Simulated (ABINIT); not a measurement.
A run of ABINIT 10.8.3 (patched build):

The input run.abi:

```
# Datasets: ground state, then fixed potential
ndtset 2

# Pseudopotentials
pp_dirpath "./"
pseudos "As.LDA_PW-JTH.xml, Ga.LDA_PW-JTH.xml, P.LDA_PW-JTH.xml"

# Structure
acell 12.8626595851 12.8626595851 12.8626595851
rprim
     0.2887053504     0.1666841118     0.9427967053
    -0.2887053504     0.1666841118     0.9427967053
     0.0000000000    -0.3333682235     0.9427967053
ntypat 3
znucl 33 31 15
natom 4
typat 1 2 2 3
xred
     0.8750665300     0.8750665300     0.8750665300
     0.4975089600     0.4975089600     0.4975089600
     0.0024443000     0.0024443000     0.0024443000
     0.3749802200     0.3749802200     0.3749802200

# Plane-wave basis
ecut 544.227725 eV
pawecutdg 40.0

# Exchange and correlation
ixc 7

# Bands and occupations
occopt 3
tsmear 0.00183747

# SCF cycle
nstep 100

# Output
iomode 3
prtwf 0
prteig 0
prtebands 0
enunit 1
prtden1 1

# Dataset 1
kptopt1 1
ngkpt1 8 8 8
nshiftk1 1
shiftk1 0.0 0.0 0.0
nband1 28
tolvrs1 1.0e-9

# Dataset 2: bands along G-L-B1
iscf2 -2
getden2 1
nband2 34
nbdbuf2 4
tolwfr2 1.0e-11
kptopt2 -2
ndivsm2 6
prteig2 1
kptbounds2
     0.0000000000     0.0000000000     0.0000000000
     0.5000000000     0.0000000000     0.0000000000
     0.5000000000     0.1875049068    -0.1875049068
```

Potentials or basis: JTH PAW LDA v2.0.

Command:

```sh
$ abinit run.abi > log 2>&1
```

Hardware: 1 thread of Arm Neoverse V1, with other jobs on the host.

Problem. Estimate the wall time of this run.

Solution. It took 8.5 min on 1 thread of Arm Neoverse V1, on a shared host, peak memory 0.31 GiB. Counts: scf iterations 15, mpi ranks 1, k points 65, bands 28, plane waves 2496.
